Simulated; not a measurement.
Input and command of a calculation (plane waves; scalar-relativistic PAW potentials unless the input names others):

```yaml
crystal:
  lattice:
    - [2.5039917043, 0.0, 0.0]
    - [-1.2519958522, 2.1685204268, 0.0]
    - [0.0, 0.0, 6.6612]
  atoms:
    - { symbol: B, position: [0.3199704088, 0.656884327, 0.25] }
    - { symbol: B, position: [0.6800295912, 0.343115673, 0.75] }
    - { symbol: "N", position: [0.3466834114, 0.6764396021, 0.75] }
    - { symbol: "N", position: [0.6533165886, 0.3235603979, 0.25] }
basis:
  ecutwfc: 420
kpoints:
  mp_grid: { grid: [12, 12, 4] }
hamiltonian:
  xc: lda
scf:
  occupations: { method: gaussian, width: 0.05 }
  mixing_beta: 60
  max_iter: 100
output:
  forces: true
  eigenvalues: true
  stress: true
```

```bash
dft run input.yaml --threads 2 --pin off --max-ram 5120MiB --backend cpu --events-out ev --progress --plain --runs-dir out
```

**Question.** Will this input run?

**Answer.** The program refuses it, because of a keyword of another program (scf.mixing_beta: not typed → 60). Without that key it is accepted.

Abridged log:
```
Error: YAML parse error: error: line 19 column 3: unknown field `mixing_beta`, expected one of max_iter, algorithm, n_extra_bands, self_checks, convergence, lower_state_search, omitted_lower_state_checks, lower_solution_reach, mixing, occupations, eigensolver, initial_density, exx
  --> <input>:19:3
   |
17 | scf:
18 |   occupations: { method: gaussian, width: 0.05 }
19 |   mixing_beta: 60
   |   ^ unknown field `mixing_beta`, expected one of max_iter, algorithm, n_extra_bands, self_checks, convergence, lower_state_search, omitted_lower_state_checks, lower_solution_reach, mixing, occupations, eigensolver, initial_density, exx
20 |   max_iter: 100
21 | output:
   |
```